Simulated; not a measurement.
PbI2 (started from an entry of an open crystallographic database), relaxed with r2SCAN+rVV10 in a plane-wave code. Space group P-3m1 (No. 164), trigonal; a = 4.566 Å, c = 7.041 Å in the conventional setting, 42.37 Å³ an atom. Around Pb lie 6 I at 3.24 Å; around I lie 3 Pb at 3.24 Å.

The axes x, y and z are those of this cell:
```
CELL_PARAMETERS angstrom
4.56573 0.00000 0.00000
-2.28286 3.95403 0.00000
0.00000 0.00000 7.04108
ATOMIC_POSITIONS crystal
Pb 0.00000 0.00000 0.00000
I 0.33333 0.66667 0.26678
I 0.66667 0.33333 0.73322
```

Unstrained: With PBE the gap is 2.228 eV and direct, at A. With r2SCAN the gap is 2.623 eV and direct, at A. HSE06 gives a direct gap of 2.932 eV at A. Meshes: PBE 6×6×4, r2SCAN 6×6×4, HSE06 6×6×4. Strains are changes of length per length, and xy shears are angles. After each strain the atoms were relaxed again with r2SCAN+rVV10 within the symmetry that the strain leaves, so tilts or polar shifts that break it weren't tested; points keep the names that they have in the unstrained zone. The values are computed, spin-unpolarised, and not measurements.

Q: Estimate what biaxial +3.83 % in x and y, z held does to the gap.

A: PBE: the gap goes from 2.228 to 2.174 eV (-0.054 eV); it turns from direct (A) to indirect (H → A). r2SCAN: the gap goes from 2.623 to 2.551 eV (-0.072 eV); it turns from direct (A) to indirect (H → A). HSE06: the gap goes from 2.932 to 2.890 eV (-0.042 eV); it turns from direct (A) to indirect (H → A).

Q: Estimate what isotropic -2.18 % on every length does to the gap.

A: PBE: the gap goes from 2.228 to 2.109 eV (-0.119 eV). r2SCAN: the gap goes from 2.623 to 2.508 eV (-0.115 eV). HSE06: the gap goes from 2.932 to 2.785 eV (-0.147 eV).

Q: Apply xy shear, engineering strain (angle) -2.69 %. How far does the gap move, against the unstrained cell?

A: PBE: the gap goes from 2.228 to 2.216 eV (-0.012 eV). r2SCAN: the gap goes from 2.623 to 2.609 eV (-0.014 eV). HSE06: the gap goes from 2.932 to 2.918 eV (-0.014 eV).

Q: Apply uniaxial +2.73 % along y, other directions held. How far does the gap move, against the unstrained cell?

A: PBE: the gap goes from 2.228 to 2.242 eV (+0.014 eV). r2SCAN: the gap goes from 2.623 to 2.629 eV (+0.006 eV). HSE06: the gap goes from 2.932 to 2.957 eV (+0.025 eV).

Spin-orbit coupling is left out; in compounds of Pb, Bi, Tl or Hg it can lower a gap by up to about 1 eV, split its edges or invert the bands.

The meshes of the hybrids are coarse, so their gaps aren't converged to the digits shown.

Wall time of the runs with 3 atoms in the input: PBE single point (5 runs), 1.4 to 4.3 s each; r2SCAN single point (5 runs), 3.1 to 8.7 s each; HSE06 single point (5 runs), 85 s to 3.7 min each. They ran on 4 threads of Arm Neoverse V2. Launch command: `dft run input.yaml --threads 4 --pin off --max-ram 5529MiB --backend cpu --events-out ev --progress --plain --runs-dir out`. This isn't a like-for-like benchmark. The hosts were shared, so the times are rough. The program was a development build.
